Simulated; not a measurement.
# BeSe (F-43m): settings compared

Aim: see how the results for BeSe move with the level of theory and the settings. Levels: RPBE, revPBE, BLYP. Tasks: relaxation of cell and atoms.

Everything below comes from runs of the program. Logs are shortened: lines on timing, memory, paths and dates and some standing lists are left out, and cuts for length are marked.

## 1. The crystal as given

Symmetry: F-43m, No. 216, cubic system. The conventional cell has a = 5.070 Å, b = 5.070 Å, c = 5.070 Å, α = 90.00°, β = 90.00°, γ = 90.00°. Se (site symmetry -43m) is surrounded by 4 Be at 2.20 Å. Be (site symmetry -43m) is surrounded by 4 Se at 2.20 Å.

## 2. Relaxation of cell and atoms, RPBE

input.yaml reads:

```yaml
crystal:
  lattice:
    - [0.0, 2.535, 2.535]
    - [2.535, 0.0, 2.535]
    - [2.535, 2.535, 0.0]
  atoms:
    - { symbol: Se, position: [0.75, 0.75, 0.75] }
    - { symbol: Be, position: [0.0, 0.0, 0.0] }
kpoints:
  mp_grid: { grid: [9, 9, 9] }
scf:
  occupations: { method: fermi_dirac, width: 0.05 }
hamiltonian:
  xc: rpbe
  pseudopotentials: { kind: all_electron, lapw: { basis_error: 0.001 } }
output:
  forces: true
  stress: true
relax:
  f_tol: 0.01
  max_steps: 60
  cell: {}
```

Potentials or basis: all-electron LAPW, scalar-relativistic.

The run is started by

```
$ dft run input.yaml --threads 1 --pin off --max-ram 3072MiB --backend cpu --events-out ev --progress --plain --runs-dir out
```

What it wrote:

```text
Warning: RAYON_NUM_THREADS=1 ignored (pool sized by the plan → 1); use --threads N
The last accepted step is kept in <dir> (removed where the run ends without a failure and the disk answers)
LAPW: plane waves up to 8.580 Å⁻¹, error target 1.0e-3 eV per atom; small_component_spin mean_spin; Be in spheres of 0.877 Å, 4 of its electrons in bands, Dirac shells []; Se in spheres of 1.252 Å, 24 of its electrons in bands, Dirac shells [] (how accurate: hamiltonian.pseudopotentials.lapw.basis_error, Limitations)
Engine: dft, x86_64-unknown-linux-gnu
Pseudopotentials: kind: all_electron
Pseudopotential: Se, LAPW, valence charge 24, lapw/all_electron/scalar/gaussian/Se, Koelling and Harmon's equation, gaussian nucleus
Pseudopotential: Be, LAPW, valence charge 4, lapw/all_electron/scalar/gaussian/Be, Koelling and Harmon's equation, gaussian nucleus
Functional definition: RPBE
  parameter kappa = 0.804
  parameter beta = 0.06672455060314922
  exchange = rpbe_x(kappa = kappa, mu = beta*pi^2/3)
  correlation = pbe_c(beta = beta)
Crystal: 2 atoms, lattice volume = 32.581 Å³
Basis set: ecut = 280.4772616974108 eV, 331 PW (Γ), exchange–correlation at level 2
Bands: 18, of which v1, the nominal top of the filled ones, is band 14 counted from 1 (13 counted from 0)
Symmetry: 24 space group operations
Space group: F-43m (ITA 216), of the structure as read, at distance tolerance 3.2e-5 Å
k-points: 35 of 729 (time reversal used)
Non-local potential: Se, projectors of the file, none
Non-local potential: Be, projectors of the file, none
Initial density: superposition of atomic densities (chi_scale 0.1, normalization cell, long waves kept (reshape's long-wave potential 0.00 eV rms))
Initial wavefunctions: plane waves of lowest kinetic energy (no species holds an atomic orbital)
Functional: x = rpbe, c = pbe(β = 0.06672455060314922)
iter 1 solved again at ethr=1.63e-3 eV; its pass at ethr=1.00e-1 eV (dr2=4.57e-1 eV) is discarded
SCF iter   1: F=—  HF=-66536.133274 eV  |F-HF|=—  |Δ(HF+E_count)|=         —  Δρ=3.44e-2  dr2=4.59e-1  ethr=1.63e-3  ⟨swp⟩=2.0  Hψ=4187  notcnv=0
preconditioner: auto → none  [insulator: Δε(μ)=2.797 eV  Ē_g=12.474 eV  σ=0.050 eV  W_gap=1.00  n_scr=14 (ndim 8)  ℏωp=18.4 eV  f_vac=0.000  D(μ)=0.00/eV (n_scr^D=0)  ε∞_Penn≈3.2]
SCF iter   2: F=—  HF=-66536.047651 eV  |F-HF|=—  |Δ(HF+E_count)|=   8.56e-2  Δρ=1.46e-2  dr2=7.91e-2  ethr=1.63e-3  ⟨swp⟩=2.1  Hψ=1887  notcnv=0
iter 3 solved again at ethr=2.35e-6 eV; its pass at ethr=2.83e-4 eV (dr2=6.57e-4 eV) is discarded
SCF iter   3: F=—  HF=-66536.044625 eV  |F-HF|=—  |Δ(HF+E_count)|=   3.03e-3  Δρ=1.30e-3  dr2=6.62e-4  ethr=2.35e-6  ⟨swp⟩=2.0  Hψ=3164  notcnv=0
SCF iter   4: F=—  HF=-66536.045451 eV  |F-HF|=—  |Δ(HF+E_count)|=         —  Δρ=4.35e-4  dr2=8.68e-5  ethr=2.35e-6  ⟨swp⟩=3.0  Hψ=1848  notcnv=0
the basis was enlarged: its passes take 144.3 KiB over the memory plan, 1 of 1 planned eigensolver slots
SCF iter   5: F=—  HF=-66536.045358 eV  |F-HF|=—  |Δ(HF+E_count)|=   9.33e-5  Δρ=7.25e-5  dr2=9.74e-7  ethr=3.10e-7  ⟨swp⟩=2.0  Hψ=1750  notcnv=0
SCF iter   6: F=—  HF=-66536.045364 eV  |F-HF|=—  |Δ(HF+E_count)|=   6.01e-6  Δρ=2.03e-5  dr2=1.36e-7  ethr=3.48e-9  ⟨swp⟩=3.0  Hψ=1887  notcnv=0
SCF iter   7: F=-66536.045365 eV  HF=-66536.045365 eV  |F-HF|=3.86e-8  |Δ(HF+E_count)|=   4.18e-7  Δρ=5.47e-6  dr2=1.00e-8  ethr=4.86e-10  ⟨swp⟩=3.0  Hψ=1887  notcnv=0
SCF 1 converged in 7 iterations: F = -66536.045365 eV  dr2 = 1.00e-8
relax step   1: F+E_penalty+E_count = -66536.04536466 eV  Δ(F+E_penalty+E_count) = +0.000e0 eV  max|allowed force component| = 8.558e-17 eV/Å  Δτ_max = 0.0000 Å  P = +7.527 GPa  Ω = 32.581 Å³  (7 SCF iters, accepted)
Crystal: 2 atoms, lattice volume = 34.835 Å³
Basis set: ecut = 268.2449743466438 eV, 331 PW (Γ), exchange–correlation at level 2
Initial density: handed on by an earlier stage of this run
Initial wavefunctions: those handed on with the density
iter 1 solved again at ethr=2.30e-5 eV; its pass at ethr=1.00e-1 eV (dr2=6.43e-3 eV) is discarded
SCF iter   1: F=—  HF=-66536.109446 eV  |F-HF|=—  |Δ(HF+E_count)|=         —  Δρ=3.20e-3  dr2=6.37e-3  ethr=2.30e-5  ⟨swp⟩=3.2  Hψ=3080  notcnv=0
preconditioner: auto → none  [insulator: Δε(μ)=2.913 eV  Ē_g=12.079 eV  σ=0.050 eV  W_gap=1.00  n_scr=14 (ndim 8)  ℏωp=17.8 eV  f_vac=0.092  D(μ)=0.00/eV (n_scr^D=0)  ε∞_Penn≈3.2]
iter 2 solved again at ethr=1.45e-6 eV; its pass at ethr=2.28e-5 eV (dr2=4.07e-4 eV) is discarded
SCF iter   2: F=—  HF=-66536.107863 eV  |F-HF|=—  |Δ(HF+E_count)|=   1.58e-3  Δρ=7.99e-4  dr2=4.02e-4  ethr=1.45e-6  ⟨swp⟩=2.0  Hψ=3017  notcnv=0
SCF iter   3: F=—  HF=-66536.107912 eV  |F-HF|=—  |Δ(HF+E_count)|=   4.94e-5  Δρ=3.03e-4  dr2=5.16e-5  ethr=1.44e-6  ⟨swp⟩=2.5  Hψ=1769  notcnv=0
SCF iter   4: F=—  HF=-66536.107943 eV  |F-HF|=—  |Δ(HF+E_count)|=   3.10e-5  Δρ=8.22e-5  dr2=2.42e-6  ethr=1.84e-7  ⟨swp⟩=3.0  Hψ=1871  notcnv=0
SCF iter   5: F=—  HF=-66536.107947 eV  |F-HF|=—  |Δ(HF+E_count)|=   4.16e-6  Δρ=2.60e-5  dr2=1.69e-7  ethr=8.64e-9  ⟨swp⟩=3.0  Hψ=1886  notcnv=0
SCF iter   6: F=-66536.107948 eV  HF=-66536.107948 eV  |F-HF|=9.52e-9  |Δ(HF+E_count)|=   7.34e-7  Δρ=2.24e-6  dr2=1.75e-9  ethr=6.02e-10  ⟨swp⟩=3.0  Hψ=1891  notcnv=0
SCF 2 converged in 6 iterations: F = -66536.107948 eV  dr2 = 1.75e-9
relax step   2: F+E_penalty+E_count = -66536.10794794 eV  Δ(F+E_penalty+E_count) = -6.258e-2 eV  max|allowed force component| = 3.354e-17 eV/Å  Δτ_max = 0.0000 Å  P = +1.677 GPa  Ω = 34.835 Å³  (6 SCF iters, accepted)
Crystal: 2 atoms, lattice volume = 35.539 Å³
Basis set: ecut = 264.6890626928992 eV, 331 PW (Γ), exchange–correlation at level 2
iter 1 solved again at ethr=2.17e-6 eV; its pass at ethr=1.00e-1 eV (dr2=6.08e-4 eV) is discarded
SCF iter   1: F=—  HF=-66536.112148 eV  |F-HF|=—  |Δ(HF+E_count)|=         —  Δρ=9.60e-4  dr2=5.89e-4  ethr=2.17e-6  ⟨swp⟩=3.3  Hψ=3090  notcnv=0
preconditioner: auto → none  [insulator: Δε(μ)=2.923 eV  Ē_g=11.938 eV  σ=0.050 eV  W_gap=1.00  n_scr=14 (ndim 8)  ℏωp=17.6 eV  f_vac=0.087  D(μ)=0.00/eV (n_scr^D=0)  ε∞_Penn≈3.2]
iter 2 solved again at ethr=1.29e-7 eV; its pass at ethr=2.10e-6 eV (dr2=3.62e-5 eV) is discarded
SCF iter   2: F=—  HF=-66536.111997 eV  |F-HF|=—  |Δ(HF+E_count)|=   1.51e-4  Δρ=2.35e-4  dr2=3.58e-5  ethr=1.29e-7  ⟨swp⟩=2.0  Hψ=3010  notcnv=0
SCF iter   3: F=—  HF=-66536.112001 eV  |F-HF|=—  |Δ(HF+E_count)|=   3.23e-6  Δρ=9.05e-5  dr2=4.74e-6  ethr=1.28e-7  ⟨swp⟩=2.4  Hψ=1764  notcnv=0
SCF iter   4: F=—  HF=-66536.112003 eV  |F-HF|=—  |Δ(HF+E_count)|=   2.63e-6  Δρ=2.43e-5  dr2=2.17e-7  ethr=1.69e-8  ⟨swp⟩=3.0  Hψ=1867  notcnv=0
SCF iter   5: F=-66536.112004 eV  HF=-66536.112004 eV  |F-HF|=5.45e-8  |Δ(HF+E_count)|=   3.58e-7  Δρ=7.73e-6  dr2=1.56e-8  ethr=7.76e-10  ⟨swp⟩=3.0  Hψ=1885  notcnv=0
SCF 3 converged in 5 iterations: F = -66536.112004 eV  dr2 = 1.56e-8
relax step   3: F+E_penalty+E_count = -66536.11200366 eV  Δ(F+E_penalty+E_count) = -4.056e-3 eV  max|allowed force component| = 3.469e-17 eV/Å  Δτ_max = 0.0000 Å  P = +0.192 GPa  Ω = 35.539 Å³  (5 SCF iters, accepted)
Crystal: 2 atoms, lattice volume = 35.632 Å³
Basis set: ecut = 264.2269082419541 eV, 331 PW (Γ), exchange–correlation at level 2
iter 1 solved again at ethr=3.98e-8 eV; its pass at ethr=1.00e-1 eV (dr2=1.12e-5 eV) is discarded
SCF iter   1: F=—  HF=-66536.112064 eV  |F-HF|=—  |Δ(HF+E_count)|=         —  Δρ=1.26e-4  dr2=1.03e-5  ethr=3.98e-8  ⟨swp⟩=4.2  Hψ=3087  notcnv=0
preconditioner: auto → none  [insulator: Δε(μ)=2.916 eV  Ē_g=11.915 eV  σ=0.050 eV  W_gap=1.00  n_scr=14 (ndim 8)  ℏωp=17.6 eV  f_vac=0.084  D(μ)=0.00/eV (n_scr^D=0)  ε∞_Penn≈3.2]
iter 2 solved again at ethr=2.45e-9 eV; its pass at ethr=3.66e-8 eV (dr2=6.87e-7 eV) is discarded
SCF iter   2: F=—  HF=-66536.112061 eV  |F-HF|=—  |Δ(HF+E_count)|=   2.29e-6  Δρ=3.27e-5  dr2=6.79e-7  ethr=2.45e-9  ⟨swp⟩=2.0  Hψ=3010  notcnv=0
SCF iter   3: F=-66536.112062 eV  HF=-66536.112061 eV  |F-HF|=6.25e-8  |Δ(HF+E_count)|=   1.69e-7  Δρ=1.32e-5  dr2=9.67e-8  ethr=2.43e-9  ⟨swp⟩=2.9  Hψ=1788  notcnv=0
SCF 4 converged in 3 iterations: F = -66536.112062 eV  dr2 = 9.67e-8
relax step   4: F+E_penalty+E_count = -66536.11206156 eV  Δ(F+E_penalty+E_count) = -5.790e-5 eV  max|allowed force component| = 3.585e-17 eV/Å  Δτ_max = 0.0000 Å  P = +0.007 GPa  Ω = 35.632 Å³  (3 SCF iters, accepted)
iter 1 solved again at ethr=3.45e-10 eV; its pass at ethr=1.00e-1 eV (dr2=9.67e-8 eV) is discarded
SCF iter   1: F=—  HF=-66536.112060 eV  |F-HF|=—  |Δ(HF+E_count)|=         —  Δρ=1.32e-5  dr2=9.63e-8  ethr=3.45e-10  ⟨swp⟩=4.0  Hψ=3151  notcnv=0
preconditioner: auto → none  [insulator: Δε(μ)=2.914 eV  Ē_g=11.914 eV  σ=0.050 eV  W_gap=1.00  n_scr=14 (ndim 8)  ℏωp=17.6 eV  f_vac=0.082  D(μ)=0.00/eV (n_scr^D=0)  ε∞_Penn≈3.2]
SCF iter   2: F=-66536.112060 eV  HF=-66536.112060 eV  |F-HF|=3.44e-8  |Δ(HF+E_count)|=   6.65e-8  Δρ=6.81e-6  dr2=2.28e-8  ethr=3.44e-10  ⟨swp⟩=3.0  Hψ=1805  notcnv=0
SCF 5 converged in 2 iterations: F = -66536.112060 eV  dr2 = 2.28e-8
relax step   5: F+E_penalty+E_count = -66536.11205970 eV  Δ(F+E_penalty+E_count) = +1.860e-6 eV  max|allowed force component| = 4.568e-17 eV/Å  Δτ_max = 0.0000 Å  P = +0.007 GPa  Ω = 35.632 Å³  stress off target by 6.82e-3 GPa  SCF on the basis re-selected at this cell (its energy is not comparable with the rows above)  (2 SCF iters)
basis re-selected at this cell: Δ(F+E_penalty+E_count) = +1.860e-6 eV, ΔP = -0.000 GPa vs the last step (what re-selecting the basis moved, after the strain that the cell walked since its last selection, with what the two solves' SCF thresholds leave and, on support functions, any second-order correction that the steps lacked; it is no measure of the basis error at this ecutwfc). This SCF's stress stands 6.82e-3 GPa from its target on what of the cell is left free (relax.cell.stress_tol is 5.00e-2 GPa) and its largest allowed force component is 4.57e-17 eV/Å (relax.f_tol is 1.00e-2 eV/Å): within both
SCF converged after 2 iterations
Free energy (F): -66536.112060 eV
Harris-Foulkes:  -66536.112060 eV  (|F-HF|=3.44e-8)
Internal energy: -66536.112060 eV  (E = F + TS)
E sigma→0 (E₀):  -66536.112060 eV
Fermi energy:    8.435203 eV
--- Per-component energies (eV) ---
  E_band       = -1804.042538
  E_kinetic    = 68100.901262
  E_xc         = -2482.055898
  E_electrostatic = -132154.957424  (all electrons and nuclei)
  E_smearing   = -0.000000  (= −TS)
  E_closure    = 0.000000  (closes the sum)
  E_atoms      = -66527.917080  (free atoms, spherical and without spin; not in F)
  Σ components = -66536.112060   (vs F -66536.112060, Δ=0.00e0)
  Basis errors (estimates in eV, not in F): energy 4.6e-4 per atom: plane waves 4.1e-4 (2.4e-4 summed), levels above the bands 1.6e-34, relativity 4.0e-8, radial functions 4.5e-5, core shells 4.9e-11; eigenvalues (radial functions only) 1.0e-6; not estimated: angular momenta, meshes, grids; target (lapw.basis_error) 1.0e-3; muffin-tin radii Be 0.904 Å, Se 1.290 Å
--- Forces (eV/Å), atoms counted from 1 ---
  atom   1  Se    -0.00000000    -0.00000000    -0.00000000
  atom   2  Be    -0.00000000     0.00000000     0.00000000
  max |Σ_I F_I| component: 1.97e-17 eV/Å
--- Stress (GPa, compression-positive) ---
        0.006815       0.000000       0.000000
        0.000000       0.006815       0.000000
        0.000000       0.000000       0.006815
  P = ⅓ Tr σ = 0.0068 GPa (0.068 kbar)
--- Relaxed structure (4 steps of the walk, 4 accepted, 1 SCFs on fresh bases) ---
  F+E_penalty+E_count = -66536.11205970 eV   max|allowed force component| = 4.568e-17 eV/Å   (the final SCF, on the basis selected at the relaxed cell)
  cell:  # Å, volume = 35.6324 Å³
    - [3.4084812365571135e-33, 2.6117901010148588, 2.6117901010148588]
    - [2.6117901010148588, 4.0194404950846035e-33, 2.6117901010148588]
    - [2.6117901010148588, 2.6117901010148588, 3.4653203990833535e-33]
  atoms:
    - { symbol: Se, position: [0.7500000000000001, 0.7500000000000001, 0.7500000000000001] }
    - { symbol: Be, position: [6.196594125802127e-34, -5.563481060586073e-34, -5.246924527978046e-34] }
```

It took 65 s on 1 thread of AMD EPYC (Zen 3), shared host; peak memory 0.29 GiB.

Results:

- Free energy: -66536.1121 eV
- Relaxed volume: 17.82 Å³/atom
- Relaxed cell: a = 3.694 Å, b = 3.694 Å, c = 3.694 Å, α = 60.00°, β = 60.00°, γ = 60.00°
- Space group after relaxing (to 0.05 Å): F-43m (No. 216)
- Energy gained by relaxing: 33.3 meV/atom
- Ionic steps: 5
- Pressure after relaxing: 0.0 GPa
- Band gap on the k mesh: 2.91 eV

The path:
```csv
step,energy change (eV),largest force (eV/Å),volume (Å³)
1,0.0000,0.0000,32.58
2,-0.0626,0.0000,34.83
3,-0.0666,0.0000,35.54
4,-0.0667,0.0000,35.63
5,-0.0667,0.0000,35.63
```

Final structure:
```xyz
2
Lattice="0.0000 2.6118 2.6118 2.6118 0.0000 2.6118 2.6118 2.6118 0.0000" Properties=species:S:1:pos:R:3 pbc="T T T"
Se    3.9177    3.9177    3.9177
Be    0.0000    0.0000    0.0000
```

Caveat: an odd mesh through Γ misses points on the zone boundary, where band edges often lie. RPBE and its kin give volumes clearly too large for solids.

## 3. Relaxation of cell and atoms, revPBE

input.yaml: that of step 2 with these lines changed.

```diff
@@ -13,3 +13,3 @@
 hamiltonian:
-  xc: rpbe
+  xc: revpbe
   pseudopotentials: { kind: all_electron, lapw: { basis_error: 0.001 } }
```

Potentials or basis: all-electron LAPW, scalar-relativistic.

The run is started by

```
$ dft run input.yaml --threads 1 --pin off --max-ram 3072MiB --backend cpu --events-out ev --progress --plain --runs-dir out
```

Run time: 66 s. Hardware: 1 thread of AMD EPYC (Zen 3), shared host; peak memory 0.28 GiB.

It converged, with:

```yaml
Free_energy: -66534.1436 eV
Relaxed_volume: 17.71 Å³/atom
Relaxed_cell: a = 3.687 Å, b = 3.687 Å, c = 3.687 Å, α = 60.00°, β = 60.00°, γ = 60.00°
Space_group_after_relaxing_to_0.05_Å: F-43m (No. 216)
Energy_gained_by_relaxing: 29.3 meV/atom
Ionic_steps: 5
Pressure_after_relaxing: 0.0 GPa
Band_gap_on_the_k_mesh: 2.87 eV
```

Step by step:
```
step  energy change (eV)  largest force (eV/Å)  volume (Å³)
   1              0.0000                0.0000        32.58
   2             -0.0550                0.0000        34.69
   3             -0.0585                0.0000        35.35
   4             -0.0585                0.0000        35.43
   5             -0.0585                0.0000        35.43
```

Final structure:
```cif
data_structure
_symmetry_space_group_name_H-M 'P 1'
_symmetry_Int_Tables_number 1
_cell_length_a 3.6866
_cell_length_b 3.6866
_cell_length_c 3.6866
_cell_angle_alpha 60.000
_cell_angle_beta 60.000
_cell_angle_gamma 60.000
_cell_volume 35.43
loop_
_atom_site_label
_atom_site_type_symbol
_atom_site_fract_x
_atom_site_fract_y
_atom_site_fract_z
_atom_site_occupancy
Se1 Se 0.75000 0.75000 0.75000 1
Be1 Be 0.00000 0.00000 0.00000 1
```

Caveat: an odd mesh through Γ misses points on the zone boundary, where band edges often lie. Zero-point motion and thermal expansion aren't in these numbers.

## 4. Relaxation of cell and atoms, BLYP

input.yaml: that of step 3 with these lines changed.

```diff
@@ -13,3 +13,3 @@
 hamiltonian:
-  xc: revpbe
+  xc: blyp
   pseudopotentials: { kind: all_electron, lapw: { basis_error: 0.001 } }
```

Potentials or basis: all-electron LAPW, scalar-relativistic.

The run is started by

```
$ dft run input.yaml --threads 1 --pin off --max-ram 3072MiB --backend cpu --events-out ev --progress --plain --runs-dir out
```

What it wrote:

```text
Warning: RAYON_NUM_THREADS=1 ignored (pool sized by the plan → 1); use --threads N
[... 1 set-up line as earlier in the session ...]
LAPW: plane waves up to 8.596 Å⁻¹, error target 1.0e-3 eV per atom; small_component_spin mean_spin; Be in spheres of 0.878 Å, 4 of its electrons in bands, Dirac shells []; Se in spheres of 1.252 Å, 24 of its electrons in bands, Dirac shells [] (how accurate: hamiltonian.pseudopotentials.lapw.basis_error, Limitations)
[... 4 set-up lines as earlier in the session ...]
Functional definition: BLYP
  parameter beta = 0.0042
  parameter a = 0.04918
  parameter b = 0.132
  parameter c = 0.2533
  parameter d = 0.349
  exchange = b88_x(beta = beta)
  correlation = lyp_c(a = a, b = b, c = c, d = d)
Crystal: 2 atoms, lattice volume = 32.581 Å³
[... 76 lines left out ...]
  E_kinetic    = 68110.414829
  E_xc         = -2486.582791
  E_electrostatic = -132164.459586  (all electrons and nuclei)
  E_smearing   = -0.000000  (= −TS)
  E_closure    = 0.000000  (closes the sum)
  E_atoms      = -66532.808911  (free atoms, spherical and without spin; not in F)
  Σ components = -66540.627548   (vs F -66540.627548, Δ=0.00e0)
  Basis errors (estimates in eV, not in F): energy 5.0e-4 per atom: plane waves 4.6e-4 (2.7e-4 summed), levels above the bands 3.0e-34, relativity 1.3e-7, radial functions 4.4e-5, core shells 4.8e-11; eigenvalues (radial functions only) 1.0e-6; not estimated: angular momenta, meshes, grids; target (lapw.basis_error) 1.0e-3; muffin-tin radii Be 0.908 Å, Se 1.294 Å
--- Forces (eV/Å), atoms counted from 1 ---
  atom   1  Se     0.00000000    -0.00000000    -0.00000000
  atom   2  Be    -0.00000000     0.00000000     0.00000000
  max |Σ_I F_I| component: 4.39e-17 eV/Å
--- Stress (GPa, compression-positive) ---
        0.008859      -0.000000      -0.000000
       -0.000000       0.008859       0.000000
       -0.000000       0.000000       0.008859
  P = ⅓ Tr σ = 0.0089 GPa (0.089 kbar)
--- Relaxed structure (4 steps of the walk, 4 accepted, 1 SCFs on fresh bases) ---
  F+E_penalty+E_count = -66540.62754813 eV   max|allowed force component| = 6.129e-17 eV/Å   (the final SCF, on the basis selected at the relaxed cell)
  cell:  # Å, volume = 36.0169 Å³
    - [1.406322681079183e-32, 2.621150668664284, 2.621150668664284]
    - [2.621150668664284, -8.662132455922494e-34, 2.621150668664284]
    - [2.621150668664284, 2.621150668664284, -3.515806702697956e-33]
  atoms:
    - { symbol: Se, position: [0.7499999999999999, 0.7499999999999999, 0.7499999999999999] }
    - { symbol: Be, position: [5.887951506509299e-34, -6.521064571725354e-34, -1.0699610802151308e-33] }
```

Wall time 62 s (1 thread of AMD EPYC (Zen 3), shared host); peak memory 0.29 GiB.

Results:

```
Free energy                            : -66540.6275 eV
Relaxed volume                         : 18.01 Å³/atom
Relaxed cell                           : a = 3.707 Å, b = 3.707 Å, c = 3.707 Å, α = 60.00°, β = 60.00°, γ = 60.00°
Space group after relaxing (to 0.05 Å) : F-43m (No. 216)
Energy gained by relaxing              : 41.9 meV/atom
Ionic steps                            : 5
Pressure after relaxing                : 0.0 GPa
Band gap on the k mesh                 : 3.07 eV
```

Step by step:
| step | energy change (eV) | largest force (eV/Å) | volume (Å³) |
| --- | --- | --- | --- |
| 1 | 0.0000 | 0.0000 | 32.58 |
| 2 | -0.0787 | 0.0000 | 35.12 |
| 3 | -0.0836 | 0.0000 | 35.90 |
| 4 | -0.0837 | 0.0000 | 36.02 |
| 5 | -0.0837 | 0.0000 | 36.02 |

Final structure:
```
Se Be
1.0
     0.00000    2.62115    2.62115
     2.62115    0.00000    2.62115
     2.62115    2.62115    0.00000
Se Be
1 1
Direct
  0.75000 0.75000 0.75000
  0.00000 0.00000 0.00000
```

Caveat: an odd mesh through Γ misses points on the zone boundary, where band edges often lie.

## 5. The runs side by side

| level | gap on the mesh (eV) | pressure (GPa) | relaxed volume (Å³/atom) |
| --- | --- | --- | --- |
| RPBE | 2.91 | 0.0 | 17.82 |
| revPBE | 2.87 | 0.0 | 17.71 |
| BLYP | 3.07 | 0.0 | 18.01 |

Alike in all rows: task relaxation of cell and atoms; potentials or basis all-electron LAPW, scalar-relativistic; no spin polarisation; cell relaxed; k mesh 9 × 9 × 9; smearing fermi-dirac 0.05 eV; basis error allowed 0.001 eV/atom.

Caveats: an odd mesh through Γ misses points on the zone boundary, where band edges often lie.

Compare energies only between runs with the same functional and basis.
